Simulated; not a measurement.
**TaRu (P4/mmm), a vibration from a frozen displacement**

All numbers below come from DFT PBEsol, scalar-relativistic, plane waves, PAW. The runs took a 420 eV cutoff, a Γ-centred 16×16×14 mesh and Gaussian smearing (0.15 eV). Spin–orbit coupling is left out, which matters for the heavy elements here. No spin polarisation. Energies are free energies at this smearing, counted from the undisturbed cell; pressure is positive in compression.

Zero of the scan (as given, not relaxed at this level; it stands at -5.2 GPa, and it needn't be the usual structure):

```
Ta Ru
1.0
     3.05300    0.00000    0.00000
     0.00000    3.05300    0.00000
     0.00000    0.00000    3.38900
Ta Ru
1 1
Direct
  0.50000 0.50000 0.50000
  0.00000 0.00000 0.00000
```

Every Ru atom is moved by x along the Cartesian unit vector (-0.556, -0.556, -0.617); the cell and all other atoms stay fixed. The cell's volume is 31.59 Å³; the moved atoms weigh 101.070 u together and the others 180.948 u. Some rows repeat others by symmetry and weren't run.

| x (Å) | ΔE (meV/cell) | total force on the moved atoms along the move (eV/Å) | pressure (GPa) |
| --- | --- | --- | --- |
| -0.5000 | 844.91 | 4.5073 | 16.8082 |
| -0.4375 | 598.38 | 3.4261 | 11.1174 |
| -0.3750 | 411.51 | 2.5915 | 6.4322 |
| -0.3125 | 270.35 | 1.9489 | 2.6602 |
| -0.2500 | 165.32 | 1.4333 | -0.2831 |
| -0.1875 | 89.40 | 1.0046 | -2.4816 |
| -0.1250 | 38.53 | 0.6328 | -3.9936 |
| -0.0625 | 9.44 | 0.3040 | -4.8741 |
| 0.0000 | 0.00 | 0.0000 | -5.1630 |
| 0.0625 | 9.44 | -0.3040 | -4.8741 |
| 0.1250 | 38.53 | -0.6328 | -3.9936 |
| 0.1875 | 89.40 | -1.0046 | -2.4816 |
| 0.2500 | 165.32 | -1.4333 | -0.2831 |
| 0.3125 | 270.35 | -1.9489 | 2.6602 |
| 0.3750 | 411.51 | -2.5915 | 6.4322 |
| 0.4375 | 598.38 | -3.4261 | 11.1174 |
| 0.5000 | 844.91 | -4.5073 | 16.8082 |

Question: What frequency belongs to this motion?

Answer: The force constant is k = −dF/dx = 4.864 eV/Å², from the parabola through x = -0.0625, 0 and 0.0625. In every cell the moved atoms swing against the rest, so the mass is μ = m₁m₂/(m₁ + m₂) = 64.848 u, and ν̃ = 521.5 cm⁻¹ × √(|k|/μ) = 143 cm⁻¹, at this cell's pressure of -5.2 GPa. The pattern needn't be a normal mode: ν̃² is then a weighted mean of the squared nonzero frequencies at the zone centre of this cell, so it lies between the lowest and the highest of them.

Question: How far does the harmonic law reach?

Answer: At x = -0.500 Å, kx²/2 = 607.98 meV against the computed 844.91 meV (+39.0 %): the well stiffens in this direction at large amplitude.

Question: The pressure changes with x². What does that say about the frequency under compression?

Answer: With E = k(V)x²/2, k ∝ V^(−2γ) and x scaling with the cell as V^(1/3), P − P0 = −∂E/∂V = (2γ − 2/3) ΔE/V. At x = 0.1250 Å, V(P − P0) = 31.59 × 1.16933 / 160.2 eV = 230.54 meV and ΔE = 38.53 meV, so γ = 1/3 + V(P − P0)/(2ΔE) = 3.32. This is the Grüneisen parameter of the motion under uniform scaling of the cell: shrinking the cell evenly by 1 % in volume raises the frequency by about 3.32 %.

In a metal these slopes depend on the k mesh and the smearing.

Run times: 9 of the runs behind this (PBEsol single point; inputs of 2 atoms) needed 11 to 53 s of wall time each (median 38 s), on one thread of Arm Neoverse V2. Launch command: `dft run input.yaml --threads 1 --pin off --max-ram 2560MiB --backend cpu --events-out ev --progress --plain --runs-dir out`. The hosts were shared, and the program was a development build.
